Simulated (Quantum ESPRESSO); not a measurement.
# BN (F-43m) in Quantum ESPRESSO: settings compared

The runs below take BN through single point, with PBE, PBE0.

Everything below comes from runs of Quantum ESPRESSO 7.5. Logs are shortened: lines on timing, memory, paths and dates and some standing lists are left out, and cuts for length are marked.

**What was measured.**

From a printed reference work, monograph, for a bulk crystal of BN at 300 K: band gap 6.4 eV (indirect).

The results are compared with them further down.

## (1) The crystal as given

The structure is cubic, space group F-43m (No. 216). The conventional cell has a = 3.626 Å, b = 3.626 Å, c = 3.626 Å, α = 90.00°, β = 90.00°, γ = 90.00°. Around N (site symmetry -43m) lie 4 B at 1.57 Å. Around B (site symmetry -43m) lie 4 N at 1.57 Å.

The cell is a database's computed one.

## (2) Single point, PBE

Input file pw.in:

```
&CONTROL
  calculation = 'scf'
  prefix = 'pwscf'
  outdir = './tmp'
  pseudo_dir = './pseudo'
  tprnfor = .true.
  tstress = .true.
  disk_io = 'nowf'
/
&SYSTEM
  ibrav = 0
  nat = 2
  ntyp = 2
  ecutwfc = 88
  nbnd = 9
  occupations = 'smearing'
  smearing = 'fd'
  degauss = 0.00367493
/
&ELECTRONS
  conv_thr = 4d-10
  electron_maxstep = 120
  mixing_beta = 0.5
/
ATOMIC_SPECIES
N     14.0070 N_ONCV_PBE-1.2.upf
B     10.8100 B_ONCV_PBE-1.2.upf
CELL_PARAMETERS angstrom
   0.0000000000    1.8130010000    1.8130010000
   1.8130010000    0.0000000000    1.8130010000
   1.8130010000    1.8130010000    0.0000000000
ATOMIC_POSITIONS crystal
N      0.2500000000    0.2500000000    0.2500000000
B      0.0000000000    0.0000000000    0.0000000000
K_POINTS automatic
8 8 8 0 0 0
```

Potentials or basis: SG15 PBE 1.2.

Launch:

```bash
> OMP_NUM_THREADS=1 mpirun -n 2 pw.x -nk 2 -in pw.in > pw.out
```

pw.out:

```text
This program is part of the open-source Quantum ESPRESSO suite
     for quantum simulation of materials; please cite
[... 6 lines left out ...]
     using ibrav=0 with symmetry is DISCOURAGED, use correct ibrav instead

     K-points division:     npool     =       2
     Subspace diagonalization in iterative solution of the eigenvalue problem:
     a serial algorithm will be used

     G-vector sticks info
     --------------------
     sticks:   dense  smooth     PW     G-vecs:    dense   smooth      PW
     Sum         571     571    187                 8873     8873    1639

     Using Slab Decomposition

     bravais-lattice index     =            0
     lattice parameter (alat)  =       4.8452  a.u.
     unit-cell volume          =      80.4305 (a.u.)^3
     number of atoms/cell      =            2
     number of atomic types    =            2
     number of electrons       =         8.00
     number of Kohn-Sham states=            9
     kinetic-energy cutoff     =      88.0000  Ry
     charge density cutoff     =     352.0000  Ry
     scf convergence threshold =      4.0E-10
     mixing beta               =       0.5000
     number of iterations used =            8  plain     mixing
     Exchange-correlation= PBE
                           (   1   4   3   4   0   0   0)

     celldm(1)=   4.845202  celldm(2)=   0.000000  celldm(3)=   0.000000
     celldm(4)=   0.000000  celldm(5)=   0.000000  celldm(6)=   0.000000

     crystal axes: (cart. coord. in units of alat)
               a(1) = (   0.000000   0.707107   0.707107 )
               a(2) = (   0.707107   0.000000   0.707107 )
               a(3) = (   0.707107   0.707107   0.000000 )

     reciprocal axes: (cart. coord. in units 2 pi/alat)
               b(1) = ( -0.707107  0.707107  0.707107 )
               b(2) = (  0.707107 -0.707107  0.707107 )
               b(3) = (  0.707107  0.707107 -0.707107 )

     PseudoPot. # 1 for N  read from file:
     N_ONCV_PBE-1.2.upf
     Pseudo is Norm-conserving, Zval =  5.0
     Generated using ONCVPSP code by D. R. Hamann
     Using radial grid of  602 points,  4 beta functions with:
                l(1) =   0
                l(2) =   0
                l(3) =   1
                l(4) =   1

     PseudoPot. # 2 for B  read from file:
     B_ONCV_PBE-1.2.upf
     Pseudo is Norm-conserving, Zval =  3.0
     Generated using ONCVPSP code by D. R. Hamann
     Using radial grid of  602 points,  4 beta functions with:
                l(1) =   0
                l(2) =   0
                l(3) =   1
                l(4) =   1

     atomic species   valence    mass     pseudopotential
     N                 5.00    14.00700     N ( 1.00)
     B                 3.00    10.81000     B ( 1.00)

     24 Sym. Ops. (no inversion) found

   Cartesian axes

     site n.     atom                  positions (alat units)
         1        N      tau(   1) = (   0.3535534   0.3535534   0.3535534  )
         2        B      tau(   2) = (   0.0000000   0.0000000   0.0000000  )

     number of k points=    29  Fermi-Dirac smearing, width (Ry)=  0.0037
                       cart. coord. in units 2pi/alat
        k(    1) = (   0.0000000   0.0000000   0.0000000), wk =   0.0039062
        k(    2) = (   0.0883883   0.0883883  -0.0883883), wk =   0.0312500
        k(    3) = (   0.1767767   0.1767767  -0.1767767), wk =   0.0312500
        k(    4) = (   0.2651650   0.2651650  -0.2651650), wk =   0.0312500
        k(    5) = (  -0.3535534  -0.3535534   0.3535534), wk =   0.0156250
        k(    6) = (   0.1767767   0.0000000   0.0000000), wk =   0.0234375
[... 21 lines left out ...]
        k(   28) = (  -0.7071068   0.1767767  -0.0000000), wk =   0.0468750
        k(   29) = (  -0.7071068   0.3535534   0.0000000), wk =   0.0234375

     Dense  grid:     8873 G-vectors     FFT dimensions: (  30,  30,  30)

     Initial potential from superposition of free atoms

     starting charge       7.9803, renormalised to       8.0000
     Starting wfcs are random

     Self-consistent Calculation

     iteration #  1     ecut=    88.00 Ry     beta= 0.50
     Davidson diagonalization with overlap
     ethr =  1.00E-02,  avg # of iterations =  7.8

     total energy              =     -25.71459518 Ry
     estimated scf accuracy    <       0.19838573 Ry

     iteration #  2     ecut=    88.00 Ry     beta= 0.50
     Davidson diagonalization with overlap
     ethr =  2.48E-03,  avg # of iterations =  1.0

     total energy              =     -25.74821683 Ry
     estimated scf accuracy    <       0.01846728 Ry

     iteration #  3     ecut=    88.00 Ry     beta= 0.50
     Davidson diagonalization with overlap
     ethr =  2.31E-04,  avg # of iterations =  1.3

     total energy              =     -25.74943313 Ry
     estimated scf accuracy    <       0.00307940 Ry

     iteration #  4     ecut=    88.00 Ry     beta= 0.50
     Davidson diagonalization with overlap
     ethr =  3.85E-05,  avg # of iterations =  1.4

     total energy              =     -25.74957766 Ry
     estimated scf accuracy    <       0.00003912 Ry

     iteration #  5     ecut=    88.00 Ry     beta= 0.50
     Davidson diagonalization with overlap
     ethr =  4.89E-07,  avg # of iterations =  3.0

     total energy              =     -25.74958539 Ry
     estimated scf accuracy    <       0.00000653 Ry

     iteration #  6     ecut=    88.00 Ry     beta= 0.50
     Davidson diagonalization with overlap
     ethr =  8.16E-08,  avg # of iterations =  1.0

     total energy              =     -25.74958666 Ry
     estimated scf accuracy    <       0.00000002 Ry

     iteration #  7     ecut=    88.00 Ry     beta= 0.50
     Davidson diagonalization with overlap
     ethr =  2.49E-10,  avg # of iterations =  2.2

     total energy              =     -25.74958667 Ry
     estimated scf accuracy    <          5.6E-09 Ry

     iteration #  8     ecut=    88.00 Ry     beta= 0.50
     Davidson diagonalization with overlap
     ethr =  6.99E-11,  avg # of iterations =  1.0

     End of self-consistent calculation

          k = 0.0000 0.0000 0.0000 (  1139 PWs)   bands (ev):

    -9.0912  10.9935  10.9935  10.9935  19.7547  19.7547  19.7547  21.2250
    35.5740

          k = 0.0884 0.0884-0.0884 (  1131 PWs)   bands (ev):

    -8.7158   9.1346  10.6143  10.6143  20.1174  20.3195  20.3195  22.3981
    35.1731

          k = 0.1768 0.1768-0.1768 (  1116 PWs)   bands (ev):

    -7.6259   5.5621   9.8680   9.8680  20.5740  21.2685  21.2685  24.4263
    34.3572

          k = 0.2652 0.2652-0.2652 (  1125 PWs)   bands (ev):

    -6.0170   2.1396   9.2727   9.2727  20.9398  21.6545  21.6545  25.7276
    34.1286

          k =-0.3536-0.3536 0.3536 (  1104 PWs)   bands (ev):

    -4.9154   0.3950   9.0562   9.0562  21.0764  21.6718  21.6718  26.1409
    34.3074

          k = 0.1768 0.0000 0.0000 (  1134 PWs)   bands (ev):

    -8.5912   9.7497   9.8900   9.8900  19.0979  21.2669  21.2669  22.3716
    31.9713

          k = 0.2652 0.0884-0.0884 (  1120 PWs)   bands (ev):

    -7.7395   6.8106   9.0167   9.5583  19.2904  22.0802  22.5275  23.6173
    30.6073

          k = 0.3536 0.1768-0.1768 (  1119 PWs)   bands (ev):

    -6.2829   3.4024   8.4909   8.7299  19.9878  22.4665  23.0439  24.8350
    31.6052

          k =-0.2652-0.4419 0.4419 (  1119 PWs)   bands (ev):

    -4.8211   0.9477   7.9766   8.4853  20.4755  22.4496  22.7986  26.2315
    32.5524

          k =-0.1768-0.3536 0.3536 (  1131 PWs)   bands (ev):

    -5.2168   1.5479   7.6324   8.9803  21.0780  22.2293  22.3088  26.1637
    33.1364

          k =-0.0884-0.2652 0.2652 (  1115 PWs)   bands (ev):

    -6.8203   4.4878   7.8524   9.8019  21.4818  21.5726  21.8940  24.7874
    32.9566

          k = 0.0000-0.1768 0.1768 (  1121 PWs)   bands (ev):

    -8.1014   7.6010   8.8675  10.5506  20.5854  20.7194  21.4371  23.4981
    33.2005

          k = 0.3536 0.0000 0.0000 (  1118 PWs)   bands (ev):

    -7.1454   7.0418   8.0022   8.0022  17.7848  22.5161  24.3100  24.3100
    29.2425

          k = 0.4419 0.0884-0.0884 (  1116 PWs)   bands (ev):

    -5.9301   4.6620   7.1281   7.3816  17.8418  22.3955  25.1946  25.4006
    30.3272

          k =-0.1768-0.5303 0.5303 (  1116 PWs)   bands (ev):

    -4.4773   2.3184   5.8804   7.3586  18.5698  24.0443  25.3359  25.4560
    30.7996

          k =-0.0884-0.4419 0.4419 (  1121 PWs)   bands (ev):

    -4.1651   1.8861   5.0557   7.9302  19.4811  24.4843  24.7127  26.5406
    30.2112

          k = 0.0000-0.3536 0.3536 (  1125 PWs)   bands (ev):

    -5.4661   3.4787   5.4448   8.9069  20.7131  23.0700  23.7693  25.3658
    32.3666

          k = 0.5303-0.0000 0.0000 (  1118 PWs)   bands (ev):

    -5.0245   3.9722   6.6119   6.6119  16.2432  20.8544  27.2860  27.2860
    30.6754

          k =-0.0884-0.6187 0.6187 (  1119 PWs)   bands (ev):

    -3.9098   2.7730   5.3059   6.4511  16.6414  21.3241  27.7286  27.8315
    31.0577

          k = 0.0000-0.5303 0.5303 (  1135 PWs)   bands (ev):

    -3.4795   2.9250   3.4036   6.9391  17.9501  23.8327  26.6517  27.4752
    29.5900

          k =-0.7071 0.0000 0.0000 (  1106 PWs)   bands (ev):

    -3.5625   2.1496   6.1183   6.1183  15.5254  20.2693  28.6843  28.6843
    31.5843

          k = 0.3536 0.1768 0.0000 (  1115 PWs)   bands (ev):

    -6.6972   5.3358   7.0843   8.9807  19.5365  22.7823  23.5226  24.2114
    30.4698

          k =-0.2652-0.4419 0.6187 (  1124 PWs)   bands (ev):

    -5.1954   2.8380   6.2753   8.0625  20.3784  22.3135  24.6048  25.5259
    31.0303

          k =-0.1768-0.3536 0.5303 (  1118 PWs)   bands (ev):

    -4.2204   1.3810   6.2020   7.5652  20.5996  22.1136  25.2264  26.6155
    30.4205

          k =-0.1768-0.5303 0.7071 (  1129 PWs)   bands (ev):

    -4.6965   3.5493   5.7565   6.5032  18.1739  22.3391  25.2517  27.3220
    30.6788

          k =-0.0884-0.4419 0.6187 (  1119 PWs)   bands (ev):

    -3.6438   2.6391   4.4698   6.1527  19.3446  23.8718  25.0064  27.4836
    29.7072

          k = 0.0000-0.3536 0.5303 (  1120 PWs)   bands (ev):

    -3.9578   2.7781   4.2160   6.9089  20.3774  23.0858  25.4946  27.2895
    29.1578

          k =-0.7071 0.1768-0.0000 (  1126 PWs)   bands (ev):

    -3.4159   2.5621   5.2692   5.3284  17.5559  21.9045  27.0582  28.2127
    30.7757

          k =-0.7071 0.3536 0.0000 (  1124 PWs)   bands (ev):

    -3.2561   3.4528   4.0999   4.5457  20.6084  24.1824  25.4935  25.5084
    30.1311

     the Fermi energy is    13.2414 ev

!    total energy              =     -25.74958667 Ry
     estimated scf accuracy    <          2.6E-10 Ry
     smearing contrib. (-TS)   =       0.00000000 Ry
     internal energy E=F+TS    =     -25.74958667 Ry

     The total energy is F=E-TS. E is the sum of the following terms:
     one-electron contribution =       4.34446067 Ry
     hartree contribution      =       3.61209769 Ry
     xc contribution           =      -7.44528223 Ry
     ewald contribution        =     -26.26086280 Ry

     convergence has been achieved in   8 iterations

     Forces acting on atoms (cartesian axes, Ry/au):

     atom    1 type  1   force =     0.00000000    0.00000000    0.00000000
     atom    2 type  2   force =     0.00000000    0.00000000    0.00000000

     Total force =     0.000000     Total SCF correction =     0.000000

     Computing stress (Cartesian axis) and pressure

          total   stress  (Ry/bohr**3)                   (kbar)     P=      -15.23
  -0.00010355  -0.00000000  -0.00000000          -15.23       -0.00       -0.00
  -0.00000000  -0.00010355  -0.00000000           -0.00      -15.23       -0.00
  -0.00000000  -0.00000000  -0.00010355           -0.00       -0.00      -15.23

=------------------------------------------------------------------------------=
   JOB DONE.
=------------------------------------------------------------------------------=
```

Wall time 2.3 s (2 MPI ranks of Arm Neoverse V2, shared host); peak memory 0.1 GiB.

Results:

```
Free energy            : -350.3410 eV
Pressure               : -1.5 GPa
Band gap on the k mesh : 4.53 eV, indirect (least direct gap 8.76 eV)
```

Levels at points of the mesh, in eV from the valence-band top:
```tsv
k point	band 1	band 2	band 3	band 4	band 5	band 6	band 7	band 8
(0.00, 0.00, 0.00)	-20.08	0.00	0.00	0.00	8.76	8.76	8.76	10.23
(0.00, 0.00, -0.50)	-15.91	-10.60	-1.94	-1.94	10.08	10.68	10.68	15.15
(0.00, -0.50, -0.50)	-14.56	-8.84	-4.88	-4.88	4.53	9.28	17.69	17.69
```

(Part 1 of 2 ends here.)
